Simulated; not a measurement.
Runs of the program on MoSe2. It takes space group R3m (No. 160, trigonal). The conventional cell has a = 3.320 Å, b = 3.320 Å, c = 20.579 Å, α = 90.00°, β = 90.00°, γ = 120.00°. Mo (site symmetry 3m) has 6 Se at 2.53 Å as nearest neighbours. Se (site symmetry 3m) is surrounded by 3 Mo at 2.53 Å. Se (site symmetry 3m) has 3 Mo at 2.53 Å as nearest neighbours. Measurements of this composition are mostly on another form, of space group No. 194.

```csv
task,level,cutoff (eV),gap on the mesh (eV),pressure (GPa),V0 of scaled cells (Å³/atom),B0 (GPa),largest force (eV/Å)
band structure,LDA,262,1.15,-5.2,-,-,0.33
band structure,PBEsol,263,1.17,-2.9,-,-,0.13
equation of state,LDA,-,-,-,20.90,(b),-
equation of state,PBEsol,-,-,-,(a),(c),-
band structure,r2SCAN,263,1.25,0.0,-,-,0.02
```

Alike in all rows: potentials or basis all-electron LAPW, scalar-relativistic; no spin polarisation; cell as given; k mesh 9 × 9 × 9; smearing fermi-dirac 0.05 eV; basis error allowed 0.002 eV/atom.

**Question.** Fill in the values left out.

**Answer.** (a) 21.30; (b) 131; (c) 124.

Caveats: the cell was scaled at fixed shape and fractional positions, which overstates the stiffness of a crystal with free parameters, most of all of layers and chains (some runs).

A k mesh can miss the band edges, and the runs leave out spin-orbit coupling on Mo, Se.

Runs at the PBE level aren't shown here.

Wall times with 3 atoms in the input: LDA band structure, 45 s; r2SCAN band structure, 45 s; PBEsol band structure, 51 s; LDA equation of state, 6.8 min; PBEsol equation of state, 6.8 min. They ran on 2 threads of Intel Xeon 6975P-C (Granite Rapids) or Intel Xeon Platinum 8488C (Sapphire Rapids). Each time covers all that its run computed. The hosts were shared with other jobs. The program was a development build.
